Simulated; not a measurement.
# NiO (Fm-3m): further runs

The runs below take NiO through band structure, single point, equation of state, with rPW86-PBE, PBE.

Program: an electronic-structure code. These are calculated values, not measurements. Logs are shortened: lines on timing, memory, paths and dates and some standing lists are left out, and cuts for length are marked.

## 1. The crystal as given

The structure is cubic, space group Fm-3m (No. 225). The conventional cell has a = 4.172 Å, b = 4.172 Å, c = 4.172 Å, α = 90.00°, β = 90.00°, γ = 90.00°. Ni (site symmetry m-3m) has 6 O at 2.09 Å as nearest neighbours. O (site symmetry m-3m) is surrounded by 6 Ni at 2.09 Å.

## 2. Band structure, rPW86-PBE, collinear spin, ferromagnetic start

input.yaml reads:

```yaml
crystal:
  lattice:
    - [0.0, 2.0859016414, 2.0859016414]
    - [2.0859016414, 0.0, 2.0859016414]
    - [2.0859016414, 2.0859016414, 0.0]
  atoms:
    - { symbol: Ni, position: [0.0, 0.0, 0.0], spin: 1.0 }
    - { symbol: O, position: [0.5, 0.5, 0.5] }
hamiltonian:
  xc: { exchange: rpw86, correlation: pbe }
  pseudopotentials: { kind: paw }
magnetization:
  spin_polarized: true
kpoints:
  mp_grid: { grid: [11, 11, 11] }
  band_path:
    path:
      - [[0.0, 0.0, 0.0], [0.5, 0.0, 0.5], [0.5, 0.25, 0.75], [0.375, 0.375, 0.75], [0.0, 0.0, 0.0], [0.5, 0.5, 0.5], [0.625, 0.25, 0.625], [0.5, 0.25, 0.75], [0.5, 0.5, 0.5], [0.375, 0.375, 0.75]]
      - [[0.625, 0.25, 0.625], [0.5, 0.0, 0.5]]
    npoints: 14
scf:
  occupations: { method: fermi_dirac, width: 0.05 }
  n_extra_bands: 6
output:
  forces: true
  stress: true
  eigenvalues: true
  fatbands: true
```

Potentials or basis: built-in PAW.

Launch:

```sh
$ dft run input.yaml --threads 2 --pin off --max-ram 5120MiB --backend cpu --events-out ev --progress --plain --runs-dir out
```

The log of the run:

```text
Warning: RAYON_NUM_THREADS=2 ignored (pool sized by the plan → 2); use --threads N
scf.n_extra_bands = 6 over 12 filled bands (N_el = 24.0): the run solves 18 bands
Engine: dft, x86_64-unknown-linux-gnu
Pseudopotentials: kind: paw
Pseudopotential: Ni, paw, valence charge 18, recommended cutoff 420 eV (normal), Ni.paw
Pseudopotential: O, paw, valence charge 6, recommended cutoff 420 eV (normal), O.paw
Functional definition: unnamed
  exchange = rpw86_x
  correlation = pbe_c
Crystal: 2 atoms, lattice volume = 18.151 Å³
Basis set: ecut = 420 eV, 339 PW (Γ), exchange–correlation on 40×40×40 points (8 copies of the dense FFT grid, shifted against one another)
Bands: 18, of which v1, the nominal top of the filled ones, is band 12 counted from 1 (11 counted from 0)
Symmetry: 48 space group operations
Space group: Fm-3m (ITA 225), of the structure as read, at distance tolerance 2.6e-5 Å
Magnetic group: BNS 225.116 (UNI 1618), of the structure as read, at distance tolerance 2.6e-5 Å
k-points: 56 of 1331
Non-local potential: Ni, projectors of the file, l = 0: 3, l = 1: 2, l = 2: 3, l = 3: 1
Non-local potential: O, projectors of the file, l = 0: 2, l = 1: 2, l = 2: 1
PAW form: soft (Blöchl's): semilocal exchange-correlation on the pseudo side does not see the compensation charge
PAW frozen core: Ni, regenerated for the run's functional, and the local potential with it (the file was generated under x = pbe(κ = 0.804, μ = 0.2195149727645171), c = pbe(β = 0.06672455060314922))
PAW frozen core: O, regenerated for the run's functional, and the local potential with it (the file was generated under x = pbe(κ = 0.804, μ = 0.2195149727645171), c = pbe(β = 0.06672455060314922))
PAW one-centre angular grid: Ni, 590 points (default); XC on 96 Gauss nodes
PAW one-centre angular grid: O, 110 points (default); XC on 64 Gauss nodes
Initial density: superposition of atomic densities (chi_scale 0.1, normalization cell, long waves kept (reshape's long-wave potential 0.00 eV rms))
Starting moments: Σ|m| = 1 μB on 1 of 2 sites
Initial wavefunctions: pseudopotential atomic-orbital guess
Functional: x = rpw86, c = pbe(β = 0.06672455060314922)
SCF iter   1: F=—  HF=-6437.537299 eV  |F-HF|=—  |Δ(HF+E_count)|=         —  Δρ=2.00e-1 (↑6.05e-2 ↓2.00e-1)  dr2=7.55e0  dr2_m=1.13e0  M=0.245 μB ∫|m|=0.245 μB  β_m=0.30  ethr=3.10e-3  ⟨swp⟩=5.7  Hψ=8900  notcnv=0
Mixer restart at iter 1: flushing history
preconditioner: auto → none  [metal: Δε(μ)=0.017 eV  Ē_g=16.076 eV  σ=0.050 eV  W_gap=0.09  n_scr=8 (ndim 8)  ℏωp=34.9 eV  f_vac=0.000  D(μ)=1.88/eV (n_scr^D=26)  sad-step TF]
SCF iter   2: F=—  HF=-6438.135501 eV  |F-HF|=—  |Δ(HF+E_count)|=   5.98e-1  Δρ=8.20e-2 (↑3.01e-2 ↓8.20e-2)  dr2=9.44e-1  dr2_m=2.94e-1  M=0.403 μB ∫|m|=0.403 μB  β_m=0.38  ethr=3.10e-3  ⟨swp⟩=3.0  Hψ=4932  notcnv=0  defer=112
SCF iter   3: F=—  HF=-6438.562996 eV  |F-HF|=—  |Δ(HF+E_count)|=   4.27e-1  Δρ=4.31e-2 (↑1.61e-2 ↓4.31e-2)  dr2=3.60e-1  dr2_m=6.76e-2  M=0.429 μB ∫|m|=0.429 μB  β_m=0.51  ethr=3.10e-3  ⟨swp⟩=2.0  Hψ=3421  notcnv=0  defer=111
SCF iter   4: F=—  HF=-6438.787615 eV  |F-HF|=—  |Δ(HF+E_count)|=   2.25e-1  Δρ=6.71e-2 (↑5.11e-2 ↓6.71e-2)  dr2=8.48e-2  dr2_m=5.62e-1  M=0.989 μB ∫|m|=0.989 μB  β_m=0.76  ethr=1.50e-3  ⟨swp⟩=2.1  Hψ=3002  notcnv=0  defer=112
SCF iter   5: F=—  HF=-6438.904069 eV  |F-HF|=—  |Δ(HF+E_count)|=   1.16e-1  Δρ=9.91e-2 (↑6.73e-2 ↓9.91e-2)  dr2=4.34e-1  dr2_m=1.07e0  M=1.277 μB ∫|m|=1.278 μB  β_m=0.88  ethr=3.53e-4  ⟨swp⟩=2.0  Hψ=3414  notcnv=0  defer=112
SCF iter   6: F=—  HF=-6438.823056 eV  |F-HF|=—  |Δ(HF+E_count)|=   8.10e-2  Δρ=6.47e-2 (↑5.61e-2 ↓6.47e-2)  dr2=4.01e-2  dr2_m=6.00e-1  M=1.248 μB ∫|m|=1.249 μB  β_m=0.54  ethr=3.53e-4  ⟨swp⟩=2.3  Hψ=3240  notcnv=0  defer=112
SCF iter   7: F=—  HF=-6438.811820 eV  |F-HF|=—  |Δ(HF+E_count)|=   1.12e-2  Δρ=4.80e-2 (↑4.77e-2 ↓4.80e-2)  dr2=5.68e-3  dr2_m=3.79e-1  M=1.287 μB ∫|m|=1.288 μB  β_m=0.11  ethr=1.67e-4  ⟨swp⟩=2.0  Hψ=3415  notcnv=0  defer=112
SCF iter   8: F=—  HF=-6438.807152 eV  |F-HF|=—  |Δ(HF+E_count)|=         —  Δρ=4.08e-2 (↑3.42e-2 ↓4.08e-2)  dr2=5.62e-3  dr2_m=2.33e-1  M=1.356 μB ∫|m|=1.357 μB  β_m=0.85  ethr=2.37e-5  ⟨swp⟩=2.0  Hψ=3457  notcnv=0  defer=112
Mixer restart at iter 8: flushing history
SCF iter   9: F=—  HF=-6438.816841 eV  |F-HF|=—  |Δ(HF+E_count)|=   9.69e-3  Δρ=2.81e-2 (↑2.81e-2 ↓2.20e-2)  dr2=8.09e-3  dr2_m=1.02e-1  M=1.536 μB ∫|m|=1.539 μB  β_m=0.68  ethr=2.34e-5  ⟨swp⟩=2.5  Hψ=3920  notcnv=0  defer=112
SCF iter  10: F=—  HF=-6438.876670 eV  |F-HF|=—  |Δ(HF+E_count)|=   5.98e-2  Δρ=2.76e-2 (↑1.11e-2 ↓2.76e-2)  dr2=1.34e-1  dr2_m=1.51e-2  M=1.723 μB ∫|m|=1.727 μB  β_m=0.64  ethr=2.34e-5  ⟨swp⟩=2.7  Hψ=4866  notcnv=0  defer=112
SCF iter  11: F=—  HF=-6438.824362 eV  |F-HF|=—  |Δ(HF+E_count)|=   5.23e-2  Δρ=1.58e-2 (↑7.87e-3 ↓1.58e-2)  dr2=2.09e-2  dr2_m=1.85e-2  M=1.753 μB ∫|m|=1.758 μB  β_m=0.47  ethr=2.34e-5  ⟨swp⟩=3.0  Hψ=4614  notcnv=0  defer=113
SCF iter  12: F=—  HF=-6438.818795 eV  |F-HF|=—  |Δ(HF+E_count)|=   5.57e-3  Δρ=3.12e-3 (↑2.40e-3 ↓3.12e-3)  dr2=2.16e-4  dr2_m=1.18e-3  M=1.745 μB ∫|m|=1.750 μB  β_m=0.68  ethr=2.34e-5  ⟨swp⟩=2.1  Hψ=4013  notcnv=0  defer=113
SCF iter  13: F=—  HF=-6438.819134 eV  |F-HF|=—  |Δ(HF+E_count)|=   3.39e-4  Δρ=1.80e-3 (↑1.06e-3 ↓1.80e-3)  dr2=1.22e-4  dr2_m=3.29e-4  M=1.741 μB ∫|m|=1.746 μB  β_m=0.84  ethr=9.01e-7  ⟨swp⟩=2.2  Hψ=3174  notcnv=0  defer=113
SCF iter  14: F=—  HF=-6438.819314 eV  |F-HF|=—  |Δ(HF+E_count)|=   1.80e-4  Δρ=4.84e-4 (↑7.67e-5 ↓4.84e-4)  dr2=3.65e-5  dr2_m=7.39e-6  M=1.751 μB ∫|m|=1.755 μB  β_m=0.92  ethr=5.07e-7  ⟨swp⟩=2.1  Hψ=2733  notcnv=0  defer=113
SCF iter  15: F=—  HF=-6438.819739 eV  |F-HF|=—  |Δ(HF+E_count)|=   4.25e-4  Δρ=7.47e-5 (↑3.38e-5 ↓7.47e-5)  dr2=6.56e-7  dr2_m=3.54e-7  M=1.751 μB ∫|m|=1.755 μB  β_m=0.96  ethr=1.52e-7  ⟨swp⟩=2.0  Hψ=2937  notcnv=0  defer=113
SCF iter  16: F=—  HF=-6438.819740 eV  |F-HF|=—  |Δ(HF+E_count)|=   1.01e-6  Δρ=1.81e-5 (↑1.81e-5 ↓1.40e-5)  dr2=7.17e-8  dr2_m=1.22e-8  M=1.751 μB ∫|m|=1.755 μB  β_m=0.98  ethr=2.73e-9  ⟨swp⟩=2.1  Hψ=3188  notcnv=0  defer=113
SCF iter  17: F=-6438.819740 eV  HF=-6438.819740 eV  |F-HF|=4.03e-9  |Δ(HF+E_count)|=   8.14e-9  Δρ=5.52e-6 (↑5.40e-6 ↓5.52e-6)  dr2=2.99e-9  dr2_m=3.35e-9  M=1.751 μB ∫|m|=1.756 μB  ethr=2.99e-10  ⟨swp⟩=7.3  Hψ=8313  notcnv=0
SCF 1 converged in 17 iterations: F = -6438.819740 eV  dr2 = 2.99e-9
NSCF: frozen V_eff on 142 k-points
SCF converged after 17 iterations
Magnetization: 1.7510 μB (12.8755 up, 11.1245 down)
Absolute magnetization: 1.7549 μB (∫|ρ↑−ρ↓|, with the PAW one-centre terms)
Spin contamination: 0.0066 ħ² per cell (⟨S²⟩ above its minimum at these occupations)
Per-site moments (μB) at R_I (Å): [(1.4145659365468564, 0.8604344270775), (0.2739569255147541, 0.8604344270775)]
Free energy (F): -6438.819740 eV
Harris-Foulkes:  -6438.819740 eV  (|F-HF|=4.03e-9)
Internal energy: -6438.809824 eV  (E = F + TS)
E sigma→0 (E₀):  -6438.814782 eV
Entropy (-TS):   -0.009917 eV (-4.958 meV/atom)
Fermi energy:    14.623984 eV
--- Per-component energies (eV) ---
  E_band       = -324.682967
  E_kinetic    = 453.818116
  E_local      = -3990.511532  (includes V_loc(G=0)·N_el)
  E_nonlocal   = 688.649134
  E_hartree    = 1646.884001
  E_xc         = -157.985409
  E_vxc        = -201.312911  (∫ρ·V_xc dr)
  E_paw        = -1824.700110  (= ΣΔE_a)
  E_vpaw       = -569.093200  (= ΣTr[D̂ρ^β])
  E_aug_tail   = 0.003078  (compensation charges beyond the density's cutoff)
  E_ewald      = -3254.798910
  E_core_change = -0.168193  (= ΣΔE_core)
  E_smearing   = -0.009917  (= −TS)
  E_closure    = 0.000000  (closes the sum)
  Σ components = -6438.819740   (vs F -6438.819740, Δ=0.00e0)
--- Forces (eV/Å), atoms counted from 1 ---
  atom   1  Ni    -0.00000000     0.00000000     0.00000000
  atom   2  O      0.00000000    -0.00000000     0.00000000
  max |Σ_I F_I| component: 1.51e-29 eV/Å
--- Stress (GPa, compression-positive) ---
       14.927682       0.000000       0.000000
        0.000000      14.927682       0.000000
        0.000000       0.000000      14.927682
  P = ⅓ Tr σ = 14.9277 GPa (149.277 kbar)
--- Band table (eV; the first three rows and the last of 112) ---
  k-point 0 ↑: bands = ["-90.1256", "-50.3388", "-50.3388", "-50.3388", "-5.7588", "11.4534", "11.4534", "11.6003", "11.6003", "11.6003", "11.9448", "11.9448", "11.9448", "16.1980", "32.8426", "33.6793", "33.6793", "33.6793"]
  k-point 1 ↑: bands = ["-90.1254", "-50.3412", "-50.3391", "-50.3391", "-5.6646", "10.6975", "10.6975", "10.7740", "11.9310", "11.9310", "12.2357", "12.4580", "12.4580", "16.7744", "30.8478", "33.3149", "33.3149", "34.5732"]
  k-point 2 ↑: bands = ["-90.1248", "-50.3477", "-50.3400", "-50.3400", "-5.4011", "9.4474", "9.9490", "9.9490", "12.0931", "12.0931", "12.4646", "13.2850", "13.2850", "17.9856", "28.4698", "32.0587", "32.0587", "34.8909"]
  k-point 55 ↓: bands = ["-88.2492", "-48.5682", "-48.5667", "-48.5577", "-3.7544", "8.7233", "8.7588", "9.5834", "13.3081", "13.4900", "13.7601", "14.9625", "15.6926", "23.4830", "25.5124", "25.6738", "28.7804", "36.2682"]
```

Wall time 5.7 s (2 threads of Intel Xeon Platinum 8375C at 2.90GHz (Ice Lake), shared host); peak memory 0.37 GiB.

What came out:

* Free energy: -6438.8197 eV
* Pressure: 14.9 GPa
* Band gap on the k mesh: none (metal or under the smearing width)
* Net moment: 1.75 μB per cell
* Absolute moment: 1.75 μB per cell
* Site moments: Ni +1.41; O +0.27 μB

Levels at the corners of the path, in eV from the Fermi level:
Spin up:
```
point  band 9  band 10  band 11  band 12  band 13  band 14  band 15  band 16  band 17  band 18
    Γ   -3.02    -3.02    -2.68    -2.68    -2.68     1.57    18.22    19.06    19.06    19.06
    X   -3.54    -2.83    -2.27    -1.67    -1.67     6.01    10.66    12.51    16.56    16.56
    W   -2.41    -1.92    -1.92    -1.67    -1.27     8.34    10.81    10.81    13.40    22.18
    K   -2.63    -1.88    -1.80    -1.56    -1.19     7.67    10.45    10.62    15.77    18.66
    Γ   -3.02    -3.02    -2.68    -2.68    -2.68     1.57    18.22    19.06    19.06    19.06
    L   -1.99    -1.99    -1.45     0.28     0.28     5.74     9.92    14.01    14.01    21.42
    U   -2.63    -1.88    -1.80    -1.56    -1.19     7.67    10.45    10.62    15.77    18.66
    W   -2.41    -1.92    -1.92    -1.67    -1.27     8.34    10.81    10.81    13.40    22.18
    L   -1.99    -1.99    -1.45     0.28     0.28     5.74     9.92    14.01    14.01    21.42
    K   -2.63    -1.88    -1.80    -1.56    -1.19     7.67    10.45    10.62    15.77    18.66
    U   -2.63    -1.88    -1.80    -1.56    -1.19     7.67    10.45    10.62    15.77    18.66
    X   -3.54    -2.83    -2.27    -1.67    -1.67     6.01    10.66    12.51    16.56    16.56
```
Spin down:
```
point  band 8  band 9  band 10  band 11  band 12  band 13  band 14  band 15
    Γ   -2.58   -1.97    -1.97    -1.97    -0.56    -0.56     1.92    18.18
    X   -3.91   -2.91    -0.89    -0.89    -0.13     0.41     6.46    11.00
    W   -5.23   -1.21    -1.21    -0.89     0.28     1.02     8.87    11.12
    K   -4.46   -1.76    -1.02    -0.79     0.54     1.04     8.11    10.77
    Γ   -2.58   -1.97    -1.97    -1.97    -0.56    -0.56     1.92    18.18
    L   -4.87   -1.07    -1.07    -0.70     2.24     2.24     5.95    10.41
    U   -4.46   -1.76    -1.02    -0.79     0.54     1.04     8.11    10.77
    W   -5.23   -1.21    -1.21    -0.89     0.28     1.02     8.87    11.12
    L   -4.87   -1.07    -1.07    -0.70     2.24     2.24     5.95    10.41
    K   -4.46   -1.76    -1.02    -0.79     0.54     1.04     8.11    10.77
    U   -4.46   -1.76    -1.02    -0.79     0.54     1.04     8.11    10.77
    X   -3.91   -2.91    -0.89    -0.89    -0.13     0.41     6.46    11.00
```

Caveat: the pressure holds a Pulay correction of +0.8 GPa for the finite cutoff; a cell with one magnetic atom can't hold antiferromagnetic order, which such compounds often take; semilocal functionals often make such compounds metallic where correlation or magnetic order opens a gap, which also shifts bond lengths; the PAW data sets come from PBE, with cores solved anew for the run's functional, which leaves a small shift of forces and pressure.

[end of part 1 of 2]
